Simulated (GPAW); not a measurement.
Input of a GPAW 26.7.0 run:

Contents of run.py:

```python
from ase.calculators.mixing import SumCalculator
from ase.eos import EquationOfState
from ase.io import Trajectory, read
from ase.units import GPa
from dftd4.ase import DFTD4
from gpaw import GPAW, PW

atoms = read('ScF3.xyz')

traj = Trajectory('eos.traj', 'w')
volumes, energies = [], []
for x in [0.94, 0.96, 0.98, 1.0, 1.02, 1.04, 1.06]:
    a = atoms.copy()
    a.set_cell(atoms.cell * x**(1 / 3), scale_atoms=True)
    calc = GPAW(mode=PW(800),
                xc='revPBE',
                kpts={'size': (6, 6, 6), 'gamma': True},
                occupations={'name': 'fermi-dirac', 'width': 0.05},
                nbands=30,
                convergence={'density': 1e-05, 'energy': 1e-05},
                maxiter=150,
                txt=f'eos-{x:.2f}.txt')
    a.calc = SumCalculator([calc, DFTD4(method='revpbe')])
    energies.append(a.get_potential_energy())
    volumes.append(a.get_volume())
    p = -a.get_stress()[:3].mean() / GPa
    calc.write(f'eos-{x:.2f}.gpw')
    traj.write(a)
    print(f'{x:.2f} {volumes[-1]:10.4f} A^3 {energies[-1]:14.6f} eV {p:9.3f} GPa', flush=True)

v0, e0, B = EquationOfState(volumes, energies, eos='birchmurnaghan').fit()
print(f'V0 = {v0:.4f} A^3, E0 = {e0:.6f} eV, B0 = {B / GPa:.2f} GPa')
```

ScF3.xyz

```xyz
4
Lattice="4.0124500000 0.0000000000 0.0000000000 0.0000000000 4.0124500000 0.0000000000 0.0000000000 0.0000000000 4.0124500000" Properties=species:S:1:pos:R:3 pbc="T T T"
Sc     0.0000000000      0.0000000000      0.0000000000
F      0.0000000000      0.0000000000      2.0062250000
F      0.0000000000      2.0062250000      0.0000000000
F      2.0062250000      0.0000000000      0.0000000000
```

Potentials or basis: the program's PAW data sets (release 1.2.1) made for this functional, pw.

Launch:

```bash
$ OMP_NUM_THREADS=1 python run.py
```

Problem. What does it give for the equilibrium volume?

Solution. 16.82 Å³/atom.

Problem. Predict the bulk modulus.

Solution. 90 GPa.

Energy against volume, from the lowest point:
```tsv
volume (Å³/atom)	energy (meV/atom)
15.181	53.65
15.504	33.47
15.827	18.38
16.150	8.08
16.473	2.24
16.796	0.00
17.119	1.44
```

Zero-point motion and thermal expansion aren't in these numbers.

Cost: the revPBE+D4 equation of state behind this (4 atoms in its input) needed 3.2 min on one thread of Intel Xeon Platinum 8488C (Sapphire Rapids). The host was shared with other jobs.
